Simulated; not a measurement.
**Defect calculation, host K2S**

Theory: DFT PBE, scalar-relativistic, plane waves, PAW. Run with 420 eV cutoff, 2×2×2 k-mesh, shifted by half a step, Gaussian smearing of 0.01 eV, collinear spin in charge 0 alone.

Host crystal, relaxed:

```yaml
crystal:
  lattice:
    - [0.00000, 3.73104, 3.73104]
    - [3.73104, 0.00000, 3.73104]
    - [3.73104, 3.73104, 0.00000]
  atoms:
    - { symbol: K, position: [0.75000, 0.75000, 0.75000] }
    - { symbol: K, position: [0.25000, 0.25000, 0.25000] }
    - { symbol: S, position: [0.00000, 0.00000, 0.00000] }
```

Supercell of 48 atoms, rows in host cell vectors: 1 1 1; 1 -3 1; 1 1 -3. Atoms relax at the host's cell, keeping the symmetry that the supercell leaves at the site. The cell is small, so energies carry finite-size errors of tenths of an eV. The host's Kohn–Sham gap is 2.32 eV. Atoms are taken from and returned to the elements' standard states. Charged cells are corrected for image charges with the computed static dielectric tensor (mean 6.4) and aligned with the host's potential at far atoms (alignment terms reach 0.09 eV). No band-filling term is added, and the Fermi level counts from the host's valence band top.

The defect is an interstitial at (0.500, 0.500, 0.500) of the host cell.

| charge | E_f at the valence band top (eV) | over the neutral state (eV) | moment (μB) | largest move (Å) | atoms near the site |
| --- | --- | --- | --- | --- | --- |
| 0 | -2.60 | 0.00 | 1.00 | 0.24 | 8 K at 2.99 Å |
| -1 | -2.40 | 0.20 | 0.00 | 0.24 | 8 K at 2.99 Å |

Among the charges computed the stable one is 0 at the valence band top, changing to -1 at 0.20 eV. In charge 0 the cell has partly filled bands: a level of the defect may be part filled, the carrier may sit in the host's bands, or levels may cross between the k points, so transitions that involve it are doubtful. Other sites of the defect weren't tried.

Q: Which element is it? Judge by the nearest distance in charge 0 and covalent radii.
A. Y
B. F
C. Na
D. Ti
E. Zr

A: B. The nearest neighbour is K at 2.99 Å, and the summed covalent radii with K are 2.60 Å for F, 3.69 Å for Na, 3.63 Å for Ti, 3.93 Å for Y, 3.78 Å for Zr, so F fits best. Bonds can miss such sums by a tenth of an ångström or more.

Run times: 6 of the runs behind this took 3.8 s to 9 min of wall time each (median 16 s), on 1 to 10 threads of various AMD EPYC, Arm Neoverse and Intel Xeon processors (where recorded). Among them: PBE single point (48 atoms), 7.4 s on 4 threads; PBE relaxation (2 runs, 49 atoms), 46 s to 9 min each on 4 threads. Launch command of the longest: `dft run input.yaml --threads 4 --pin off --max-ram 6144MiB --backend cpu --events-out ev --progress --plain --runs-dir out`. This isn't a like-for-like benchmark. Some machines were shared, so the times are rough. The program was a development build.
